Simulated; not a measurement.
# ZrO2: properties at the relaxed cell

An exercise on one series of results from a longer session: the logs are not shown, and one member is left open.

Method: DFT PBE, scalar-relativistic, plane waves, PAW.

1 further run of the same task is left out (set aside as unsound or not needed). Runs told in other sessions of the task aren't counted.

**Starting point**

It takes space group P2_1/c (No. 14, monoclinic). The conventional cell has a = 5.190 Å, b = 5.242 Å, c = 5.378 Å, α = 90.00°, β = 99.68°, γ = 90.00°. Zr (site symmetry 1) has 7 O at 2.06 to 2.30 Å in its first shell of neighbours. O (site symmetry 1) is surrounded by 4 Zr at 2.17 to 2.30 Å. O (site symmetry 1) is surrounded by 3 Zr at 2.06 to 2.17 Å.

Structure file:

```cif
data_structure
_symmetry_space_group_name_H-M 'P2_1/c'
_symmetry_Int_Tables_number 14
_cell_length_a 5.1897
_cell_length_b 5.2419
_cell_length_c 5.3782
_cell_angle_alpha 90.000
_cell_angle_beta 99.681
_cell_angle_gamma 90.000
_cell_volume 144.23
loop_
_atom_site_label
_atom_site_type_symbol
_atom_site_symmetry_multiplicity
_atom_site_Wyckoff_symbol
_atom_site_fract_x
_atom_site_fract_y
_atom_site_fract_z
_atom_site_occupancy
Zr1 Zr 4 e 0.27577 0.04377 0.21002 1
O1 O 4 e 0.45096 0.75672 0.47555 1
O2 O 4 e 0.06498 0.32632 0.35004 1
```

It is the result of an earlier relaxation at this level (volume 12.02 Å³/atom; gap on the mesh: 3.65 eV).

The first run:

Input file input.yaml:

```yaml
crystal:
  lattice:
    - [5.137264801, 0.0, -0.0242047663]
    - [0.0, 5.1889495799, 0.0]
    - [-0.8705841796, 0.0, 5.2522085955]
  atoms:
    - { symbol: Zr, position: [0.2757682556, 0.0437749745, 0.2100198033] }
    - { symbol: Zr, position: [0.7242317444, 0.5437749745, 0.2899801967] }
    - { symbol: Zr, position: [0.7242317444, 0.9562250255, 0.7899801967] }
    - { symbol: Zr, position: [0.2757682556, 0.4562250255, 0.7100198033] }
    - { symbol: O, position: [0.4509608716, 0.7567246677, 0.475552455] }
    - { symbol: O, position: [0.5490391284, 0.2567246677, 0.024447545] }
    - { symbol: O, position: [0.5490391284, 0.2432753323, 0.524447545] }
    - { symbol: O, position: [0.4509608716, 0.7432753323, 0.975552455] }
    - { symbol: O, position: [0.0649807688, 0.3263205716, 0.3500361647] }
    - { symbol: O, position: [0.9350192312, 0.8263205716, 0.1499638353] }
    - { symbol: O, position: [0.9350192312, 0.6736794284, 0.6499638353] }
    - { symbol: O, position: [0.0649807688, 0.1736794284, 0.8500361647] }
basis:
  ecutwfc: 420
kpoints:
  mp_grid: { grid: [6, 6, 6] }
hamiltonian:
  xc: pbe
scf:
  occupations: { method: gaussian, width: 0.02 }
output:
  forces: true
  stress: true
  eigenvalues: true
relax:
  adjacent_minimum: "off"
  f_tol: 0.01
  max_steps: 30
  cell: { stress_tol: 0.1, fix: [volume] }
```

Run with:

```
$ dft run input.yaml --threads 4 --pin off --max-ram 10240MiB --backend cpu --events-out ev --progress --plain --runs-dir out
```

Among the steps run: Volume × 0.97; Point at V/V0 = 1.03; Volume × 0.94; Point at V/V0 = 1.06.

One of the session's tables, all rows but one given; the rest of the session is left out.

It belongs to the step «Equation of state». 

| volume (Å³/atom) | energy above the lowest point (meV/atom) | pressure (GPa) | gap on the mesh (eV) |
| --- | --- | --- | --- |
| 11.298 | 22.6 | 9.69 | 3.95 |
| 11.658 | ? | ? | ? |
| 12.019 | 0.0 | 0.01 | 3.65 |
| 12.379 | 5.9 | -5.11 | 3.69 |
| 12.740 | 21.7 | -8.52 | 3.80 |

**Question.** Estimate the row for volume (Å³/atom) = 11.658.

Worked estimate for «energy above the lowest point (meV/atom)». A straight line through the neighbours (11.298, 22.6) and (12.019, 0.0) gives 22.6 + (0.0 − 22.6) × (11.658 − 11.298) / (12.019 − 11.298) = 11.3; a parabola fitted to 3 rows on both sides gives 5.6.

As computed: energy above the lowest point (meV/atom): 6.0; pressure (GPa): 5.23; gap on the mesh (eV): 3.66. In «energy above the lowest point (meV/atom)» the line misses by +5.3 and the parabola by -0.4.

Caveats from the session: The gap on the mesh goes from 3.95 eV at the smallest volume to 3.80 eV at the largest, through a dip to 3.65 eV between.

Run times: two of the runs behind this (PBE fixed-volume relaxation; inputs of 12 atoms) took 2.7 min of wall time each, on 4 threads of AMD EPYC (Zen 3). The hosts were shared, so the times are rough. The program was a development build.
